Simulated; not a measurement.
Method: DFT PBEsol, scalar-relativistic, plane waves, PAW.

Structure of GaSe:

```
CELL_PARAMETERS angstrom
1.87345 1.08164 8.16846
-1.87345 1.08164 8.16846
0.00000 -2.16328 8.16846
ATOMIC_POSITIONS crystal
Ga 0.95020 0.95020 0.95020
Ga 0.04945 0.04945 0.04945
Se 0.23572 0.23572 0.23572
Se 0.43062 0.43062 0.43062
```

Cutoff 420 eV; k points 12×12×12 on the computed 4-atom cell (Γ-centred); Gaussian smearing, width 0.02 eV; no spin polarisation.

Levels along Γ–T–H2 | H0–L–Γ–S0 | S2–F–Γ, in eV from a zero inside the gap, sorted by energy at each point. Points in fractions of the primitive reciprocal vectors: Γ (0.000 0.000 0.000), T (-0.500 -0.500 -0.500), H2 (-0.500 -0.178 -0.822), H0 (-0.178 0.178 -0.500), L (0.000 0.000 -0.500), S0 (0.000 0.339 -0.339), S2 (-0.339 0.000 -0.661), F (-0.500 0.000 -0.500).
```tsv
point	k (1/Å, with 2π)	band 26	band 27	band 28	band 29	band 30	band 31	band 32
Γ	0.000	-1.72	-1.72	-1.67	-1.67	1.40	1.80	3.61
-	0.192	-1.77	-1.62	-1.62	-1.31	1.07	1.78	3.58
T	0.385	-1.79	-1.59	-1.59	-0.51	0.51	1.76	3.56
-	0.924	-3.83	-3.24	-2.85	-1.23	2.35	2.53	3.57
H2	1.463	-4.74	-3.35	-2.89	-2.62	1.22	2.20	3.43
H0	1.463	-4.74	-3.35	-2.89	-2.62	1.22	2.20	3.43
-	1.762	-4.16	-3.77	-2.78	-2.40	1.60	2.02	3.18
L	2.062	-3.07	-2.98	-2.95	-2.50	0.79	1.36	3.29
-	2.550	-2.92	-2.50	-2.39	-1.58	1.41	1.99	3.85
Γ	3.038	-1.72	-1.72	-1.67	-1.67	1.40	1.80	3.61
-	3.607	-3.31	-3.06	-2.71	-1.59	2.07	2.31	3.06
S0	4.176	-4.76	-3.38	-2.89	-2.59	1.25	2.14	3.47
S2	4.176	-4.76	-3.38	-2.89	-2.59	1.25	2.14	3.47
-	4.445	-3.87	-3.51	-3.04	-2.47	1.42	1.74	3.45
F	4.715	-3.21	-3.19	-2.80	-2.40	0.73	1.37	2.98
-	5.216	-3.09	-2.58	-2.29	-1.39	1.42	1.89	3.90
Γ	5.716	-1.72	-1.72	-1.67	-1.67	1.40	1.80	3.61
```

The cell holds layers, and where no dispersion correction was added their binding is poorly described.

Cost: 1 run of about 2.3 core-minutes, on Intel Xeon 6975P-C (Granite Rapids) (shared hosts).